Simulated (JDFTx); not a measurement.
The system is HgS.

```
Hg S
1.0
     0.00000    2.92585    2.92585
     2.92585    0.00000    2.92585
     2.92585    2.92585    0.00000
Hg S
1 1
Direct
  0.00000 0.00000 0.00000
  0.75000 0.75000 0.75000
```

Measurements of this composition are mostly on another form, of space group No. 152.

Base run:

| Property | Result |
| --- | --- |
| Program | JDFTx 1.7.0 (patched build) |
| Functional | PBE |
| Potentials or basis | PseudoDojo-SR-PBE-0.5-standard |
| Cutoff | 898 eV |
| Density cutoff | 7184 eV |
| k mesh | 8 × 8 × 8 |
| Occupations | fermi-dirac, width 0.05 eV |
| Spin | no spin polarisation |

Its results: band gap on the k mesh none (metal or under the smearing width); pressure 4.1 GPa.

Q: The run is repeated on the same cell with these changes: functional from PBE to PBEsol; potentials or basis from PseudoDojo-SR-PBE-0.5-standard to PseudoDojo-SR-PBEsol-0.4.1-standard. What comes out?

A: Band gap on the k mesh none (metal or under the smearing width); pressure 0.7 GPa.

Caveats: the empty levels aren't tightly converged.

Wall times with 2 atoms in the input: PBEsol single point, 2 min; PBE single point, 2 min. They ran on one thread of Arm Neoverse V2. Launch command: `jdftx -c 1 -i HgS.in -o HgS.out`. This isn't a like-for-like benchmark. The hosts were shared, so the times are rough.
